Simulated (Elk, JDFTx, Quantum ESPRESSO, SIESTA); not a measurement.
**AlN: 5 runs at one level of theory**

```
CELL_PARAMETERS angstrom
0.00000 2.18399 2.18399
2.18399 0.00000 2.18399
2.18399 2.18399 0.00000
ATOMIC_POSITIONS crystal
Al 0.00000 0.00000 0.00000
N 0.25000 0.25000 0.25000
```

Measurements of this composition are mostly on another form, of space group No. 186.

Alike in all runs: task equation of state; functional PBEsol; k mesh 10 × 10 × 10; occupations fermi-dirac, width 0.05 eV; no spin polarisation; no spin-orbit coupling.

| program and potentials | plane-wave cutoff (eV) | notes | equilibrium volume (Å³/atom) | bulk modulus (GPa) |
| --- | --- | --- | --- | --- |
| Elk, all-electron APW+lo, large basis | - | - | 10.48 | 200.2 |
| JDFTx, PseudoDojo-SR-PBEsol-0.4.1-standard with smoothed tails | 1143 | - | 10.48 | 200.8 |
| Quantum ESPRESSO, PseudoDojo 0.4.1 SR PBEsol standard | 1143 | - | 10.48 | 200.8 |
| JDFTx, PseudoDojo-SR-PBEsol-0.4.1-standard | 1143 | - | 10.48 | 200.8 |
| SIESTA, files PseudoDojo sr-pbesol-0.4.1-standard, DZP (energy shift 0.002 Ry; radii capped at 9.5 bohr) | - | atomic basis | 10.58 | 198.1 |

The equilibrium volume spans 10.48 (Quantum ESPRESSO, PseudoDojo 0.4.1 SR PBEsol standard) to 10.58 Å³/atom (SIESTA, files PseudoDojo sr-pbesol-0.4.1-standard, DZP (energy shift 0.002 Ry; radii capped at 9.5 bohr)), with all-electron results at 10.48. The bulk modulus spans 198.1 (SIESTA, files PseudoDojo sr-pbesol-0.4.1-standard, DZP (energy shift 0.002 Ry; radii capped at 9.5 bohr)) to 200.8 GPa (JDFTx, PseudoDojo-SR-PBEsol-0.4.1-standard), with all-electron results at 200.2. Rows in atomic bases carry the error of their basis and grid, which can be large.

Differences between rows come from potentials, basis sets and numerical settings, since the functional is the same but for its coding. Runs on potential files found faulty are left out.

Wall times with 2 atoms in the input: PBEsol equation of state in Quantum ESPRESSO, 82 s on one thread, on Arm Neoverse V2. Time covers all that its run computed. The hosts were shared with other jobs. Quantum ESPRESSO was version 7.5.
